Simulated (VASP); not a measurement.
# HfH2 (I4/mmm) in VASP: further runs

Runs on HfH2. Level: PBEsol. Tasks: single point.

Program: VASP 6.6.1. These are calculated values, not measurements. Logs are shortened: lines on timing, memory, paths and dates and some standing lists are left out, and cuts for length are marked.

**1. The structure**

The structure is tetragonal, space group I4/mmm (No. 139). Conventional cell: a = 3.478 Å, b = 3.478 Å, c = 4.361 Å, α = 90.00°, β = 90.00°, γ = 90.00°. Hf (site symmetry 4/mmm) has 8 H at 2.05 Å as nearest neighbours. H (site symmetry -4m2) has 4 Hf at 2.05 Å and 2 H at 2.18 Å as nearest neighbours.

**2. Single point, PBEsol**

INCAR

```
PREC = Accurate
ENCUT = 460
EDIFF = 1E-6
ISMEAR = 1
SIGMA = 0.15
LREAL = False
LASPH = True
NELM = 100
ALGO = Normal
ISIF = 2
LWAVE = False
LCHARG = False
GGA = PS
NBANDS = 13
ADDGRID = False
```

KPOINTS

```
Automatic mesh
0
Gamma
  14 14 14
```

POSCAR

```
HfH2
1.0
   -1.7390000000      1.7390000000      2.1805000000
    1.7390000000     -1.7390000000      2.1805000000
    1.7390000000      1.7390000000     -2.1805000000
Hf H
1 2
Direct
    0.0000000000      0.0000000000      0.0000000000
    0.2500000000      0.7500000000      0.5000000000
    0.7500000000      0.2500000000      0.5000000000
```

Potentials or basis: VASP PAW PBE potentials, release 64 (Hf_pv, H_s).

On the command line:

```
$ cat potpaw_PBE.64/Hf_pv/POTCAR potpaw_PBE.64/H_s/POTCAR > POTCAR
$ mpirun -np 1 vasp_std > vasp.out
```

OUTCAR:

```text
PREC = Accurate
   ENCUT = 460
   EDIFF = 1E-6
   ISMEAR = 1
   LREAL = False
   LASPH = True
   NELM = 100
   ISIF = 2
   GGA = PS

 Found    244 irreducible k-points:

 Following reciprocal coordinates:
            Coordinates               Weight
  0.000000  0.000000  0.000000      1.000000
  0.071429  0.000000 -0.000000      8.000000
  0.142857  0.000000 -0.000000      8.000000
  0.214286  0.000000 -0.000000      8.000000
  0.285714  0.000000  0.000000      8.000000
  0.357143  0.000000 -0.000000      8.000000
   k-points           NKPTS =    244   k-points in BZ     NKDIM =    244   number of bands    NBANDS=     13
   number of dos      NEDOS =    301   number of ions     NIONS =      3
   total plane-waves  NPLWV =  13824
   dimension x,y,z NGX =    24 NGY =   24 NGZ =   24
   dimension x,y,z NGXF=    48 NGYF=   48 NGZF=   48
   ions per type =               1   2
   NGX,Y,Z   is equivalent  to a cutoff of  12.14, 12.14, 12.14 a.u.
   NGXF,Y,Z  is equivalent  to a cutoff of  24.28, 24.28, 24.28 a.u.
 SYSTEM =  unknown system
   PREC   = accura    normal or accurate (medium, high low for compatibility)
   ISTART =      0    job   : 0-new  1-cont  2-samecut
   ICHARG =      2    charge: 1-file 2-atom 10-const
   ISPIN  =      1    spin polarized calculation?
   LNONCOLLINEAR =      F non collinear calculations
   LSORBIT =      F    spin-orbit coupling
   LASPH  =      T    aspherical Exc in radial PAW
   ENCUT  =  460.0 eV  33.81 Ry    5.81 a.u.   5.75  5.75  5.75*2*pi/ulx,y,z
   NELM   =    100;   NELMIN=  2; NELMDL= -5     # of ELM steps
   EDIFF  = 0.1E-05   stopping-criterion for ELM
   LREAL  =      F    real-space projection
   EDIFFG = 0.1E-04   stopping-criterion for IOM
   NSW    =      0    number of steps for IOM
   IBRION =     -1    ionic relax: 0-MD 1-quasi-New 2-CG
   NFREE  =      0    steps in history (QN), initial steepest desc. (CG)
   ISIF   =      2    stress and relaxation
   ISYM   =      2    0-nonsym 1-usesym 2-fastsym
   POTIM  = 0.5000    time-step for ionic-motion
   TEBEG  =    0.0;   TEEND  =   0.0 temperature during run
   PSTRESS=    0.0 pullay stress
   NELECT =      12.0000    total number of electrons
   NUPDOWN=      -1.0000    fix difference up-down
   EMIN   =  10.00;   EMAX   =-10.00  energy-range for DOS
   EFERMI =   0.00;   METHOD = LEGACY
   ISMEAR =     1;   SIGMA  =   0.15  broadening in eV -4-tet -1-fermi 0-gaus
   EFERMI_NEDOS =   21; number of points for ismear=-14 and -15
   IALGO  =     38    algorithm
   IMIX   =      4    mixing-type and parameters
     AMIX     =   0.40;   BMIX     =  1.00
     AMIX_MAG =   1.60;   BMIX_MAG =  1.00
  volume/ion in A,a.u.               =       8.79        59.33
  Fermi-wavevector in a.u.,A,eV,Ry     =   1.259109  2.379372 21.570088  1.585357
  Thomas-Fermi vector in A             =   2.392686
   LORBIT       =      0    0 simple, 1 ext, 2 COOP (PROOUT), +10 PAW based schemes
   GGA     = PS    functional components
   LHFCALC =     F    Hartree Fock is set to
   AEXX    =    0.0000 exact exchange contribution
   IVDW    =     0    specifies the selected vdW correction
   LEPSILON=     F    determine dielectric tensor
   LRPA    =     F    only Hartree local field effects (RPA)
 non-spin polarized calculation
 Methfessel and Paxton  Order N= 1 SIGMA  =   0.15
  energy-cutoff  :      460.00
  volume of cell :       26.38
 maximum number of plane-waves:       603
   NGX = 11   NGY = 11   NGZ = 11

 number of electron      11.9999999 magnetization

 Free energy of the ion-electron system (eV)
  ---------------------------------------------------
  ext. energy  EPLUGINS =         0.00000000
  ---------------------------------------------------
  free energy    TOTEN  =       -18.83944275 eV

  energy without entropy =      -18.84002997  energy(sigma->0) =      -18.83963849

 E-fermi :   5.2416     XC(G=0): -11.5316

 val. band max:        5.2261337747   @ k =   0.0714   0.0714  -0.0000
 cond. band min:       5.2799683620   @ k =  -0.0714   0.4286   0.0714
 fundamental gap:      0.0538345873
 Fermi energy:         5.2415916840

 k-point     1 :       0.0000    0.0000    0.0000
  band No.  band energies     occupation
      1     -25.7034      2.00000
      2     -25.7034      2.00000
      3     -25.6466      2.00000
      4      -6.0357      2.00000
      5       3.9800      2.00000
      6       4.7467      2.00003
      7       4.7467      2.00003
      8       5.5311     -0.01991
      9       7.0749     -0.00000
     10       8.4118      0.00000
     11      16.6096      0.00000
     12      17.0543      0.00000
     13      17.0543      0.00000

 k-point     2 :       0.0714    0.0000   -0.0000
  band No.  band energies     occupation
      1     -25.7248      2.00000
      2     -25.7092      2.00000
      3     -25.6567      2.00000
      4      -5.8945      2.00000
      5       3.0066      2.00000
      6       4.8110      2.00038
      7       5.2003      1.44652
      8       6.2878     -0.00000
      9       7.0316     -0.00000
     10       8.3106      0.00000
     11      15.6518      0.00000
     12      17.3560      0.00000
     13      17.6613      0.00000

 k-point     3 :       0.1429    0.0000   -0.0000
  band No.  band energies     occupation
      1     -25.7993      2.00000
      2     -25.7253      2.00000
      3     -25.6694      2.00000
      4      -5.4905      2.00000
      5       1.8621      2.00000
      6       4.9384      2.01493
      7       5.4815     -0.04621
      8       7.0077     -0.00000
      9       7.6931     -0.00000
     10       8.1989     -0.00000
     11      14.5137      0.00000
     12      17.6580      0.00000
     13      18.2082      0.00000

 k-point     4 :       0.2143    0.0000   -0.0000
  band No.  band energies     occupation
      1     -25.9135      2.00000
      2     -25.7484      2.00000
      3     -25.6787      2.00000
      4      -4.8859      2.00000
      5       0.9318      2.00000
      6       4.9606      2.02356
      7       5.7637     -0.00001
      8       7.2527     -0.00000
      9       7.8158     -0.00000
     10       9.3893      0.00000
     11      13.7052      0.00000
     12      17.2934      0.00000
     13      17.7540      0.00000

 k-point     5 :       0.2857    0.0000    0.0000
  band No.  band energies     occupation
      1     -26.0391      2.00000
      2     -25.7739      2.00000
      3     -25.6869      2.00000
      4      -4.1961      2.00000
      5       0.2873      2.00000
      6       4.8145      2.00043
      7       5.9181     -0.00000
      8       7.8834     -0.00000
      9       7.9364     -0.00000
     10      10.2259      0.00000
     11      13.6725      0.00000
     12      15.3449      0.00000
     13      17.6893      0.00000

 k-point     6 :       0.3571    0.0000   -0.0000
  band No.  band energies     occupation
      1     -26.1500      2.00000
      2     -25.7968      2.00000
      3     -25.6938      2.00000
      4      -3.5959      2.00000
      5      -0.0147      2.00000
      6       4.6143      2.00000
      7       5.8930     -0.00000
      8       8.3594      0.00000
      9       8.7653      0.00000
     10      10.1840      0.00000
     11      13.0557      0.00000
     12      15.2705      0.00000
     13      17.6855      0.00000

 [... further k-points ...]

------------------------ aborting loop because EDIFF is reached ----------------------------------------

  FORCE on cell =-STRESS in cart. coord.  units (eV):
  Direction    XX          YY          ZZ          XY          YZ          ZX
  --------------------------------------------------------------------------------------
  -------------------------------------------------------------------------------------
  Total       -0.8485948     -0.8485948     -1.0763817      0.0000000     -0.0000000     -0.0000000
  in kB      -51.5460879    -51.5460879    -65.3825189      0.0000000     -0.0000000     -0.0000000
  external PRESSURE =     -56.1582316 kB  Pullay stress =       0.0000000 kB

 VOLUME and BASIS-vectors are now :
 -----------------------------------------------------------------------------
  energy-cutoff  :      460.00
  volume of cell :       26.38
      direct lattice vectors                 reciprocal lattice vectors
    -1.739000000  1.739000000  2.180500000     0.000000000  0.287521564  0.229305205
     1.739000000 -1.739000000  2.180500000     0.287521564  0.000000000  0.229305205
     1.739000000  1.739000000 -2.180500000     0.287521564  0.287521564  0.000000000

 POSITION                                       TOTAL-FORCE (eV/Angst)
 -----------------------------------------------------------------------------------
      0.00000      0.00000      0.00000         0.000000     -0.000000     -0.000000
      1.73900     -0.00000      1.09025        -0.000000      0.000000      0.000000
     -0.00000      1.73900      1.09025        -0.000000      0.000000      0.000000
 -----------------------------------------------------------------------------------
    total drift:                                0.000000      0.000000      0.000000

  FREE ENERGIE OF THE ION-ELECTRON SYSTEM (eV)
  ---------------------------------------------------
  free  energy   TOTEN  =       -18.8394427467 eV

  energy  without entropy=      -18.8400299735  energy(sigma->0) =      -18.83963849
```

It took 18 s on 1 thread of Intel Xeon 6975P-C (Granite Rapids), shared host; peak memory 0.19 GiB.

These settings aren't checked as converged: the numbers below hold their error.

What came out:

```
Free energy            : -18.8394 eV
Pressure               : -5.6 GPa
Band gap on the k mesh : none (metal or under the smearing width)
```

Caveat: the PAW data sets were made with another functional, which shifts forces and pressure a little.

**3. Single point, PBEsol**

INCAR, as its differences from that of step 2:

```diff
@@ -4,3 +4,3 @@
 ISMEAR = 1
-SIGMA = 0.15
+SIGMA = 0.4
 LREAL = False
```

KPOINTS is that of step 2.

POSCAR is that of step 2.

Potentials or basis: VASP PAW PBE potentials, release 64 (Hf_pv, H_s).

On the command line:

```
$ cat potpaw_PBE.64/Hf_pv/POTCAR potpaw_PBE.64/H_s/POTCAR > POTCAR
$ mpirun -np 1 vasp_std > vasp.out
```

Wall time 18 s (1 thread of Intel Xeon 6975P-C (Granite Rapids), shared host); peak memory 0.19 GiB.

The run converged, but some of its settings lie outside the range that counts as converged, so its numbers aren't taken as properties of the crystal.

What came out:

| Property | Result |
| --- | --- |
| Free energy | -18.8369 eV |
| Pressure | -5.7 GPa |
| Band gap on the k mesh | none (metal or under the smearing width) |

Caveat: the PAW data sets were made with another functional, which shifts forces and pressure a little.

(Part 1 of 3 ends here.)
